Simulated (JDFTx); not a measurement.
SnSb (Stistaite):

```
Sb Sn
1.0
     2.15341    1.24327    3.57375
    -2.15341    1.24327    3.57375
     0.00000   -2.48655    3.57375
Sb Sn
1 1
Direct
  0.50000 0.50000 0.50000
  0.00000 0.00000 0.00000
```

- Program: JDFTx 1.7.0 (patched build)
- Task: relaxation of cell and atoms
- Functional: PBEsol
- Potentials or basis: PseudoDojo-SR-PBEsol-0.4.1-standard
- Cutoff: 1088 eV
- Density cutoff: 8708 eV
- k mesh: 6 × 6 × 6
- Occupations: fermi-dirac, width 0.05 eV
- Spin: no spin polarisation

At the start: pressure -1.1 GPa; volume 28.70 Å³/atom.

Question: How do energy, volume and symmetry change on relaxing?

Answer: Over 7 steps the energy falls by 2.5 meV/atom and the volume is 28.16 Å³/atom (-1.9 %); space group Fm-3m (No. 225, to 0.05 Å).

The path:
```csv
step,energy change (eV),largest force (eV/Å),pressure (GPa),volume (Å³)
1,0.0000,0.0000,-1.13,57.41
2,-0.0010,0.0000,-0.98,57.26
3,-0.0043,0.0000,0.01,56.30
4,-0.0046,0.0000,0.00,56.31
5,-0.0049,0.0000,0.00,56.31
6,-0.0049,0.0000,0.00,56.31
7,-0.0049,0.0000,0.00,56.31
```

Final structure:
```cif
data_structure
_symmetry_space_group_name_H-M 'P 1'
_symmetry_Int_Tables_number 1
_cell_length_a 4.3030
_cell_length_b 4.3030
_cell_length_c 4.3030
_cell_angle_alpha 59.978
_cell_angle_beta 59.978
_cell_angle_gamma 59.978
_cell_volume 56.31
loop_
_atom_site_label
_atom_site_type_symbol
_atom_site_fract_x
_atom_site_fract_y
_atom_site_fract_z
_atom_site_occupancy
Sb1 Sb 0.50000 0.50000 0.50000 1
Sn1 Sn 0.00000 0.00000 0.00000 1
```

Run time: the PBEsol cell relaxation behind this (2 atoms in its input) took 6.6 min of wall time on one thread of Intel Xeon Platinum 8488C (Sapphire Rapids). Command: `jdftx -c 1 -i SnSb.in -o SnSb.out`. The host was shared with other jobs, which can slow a run.
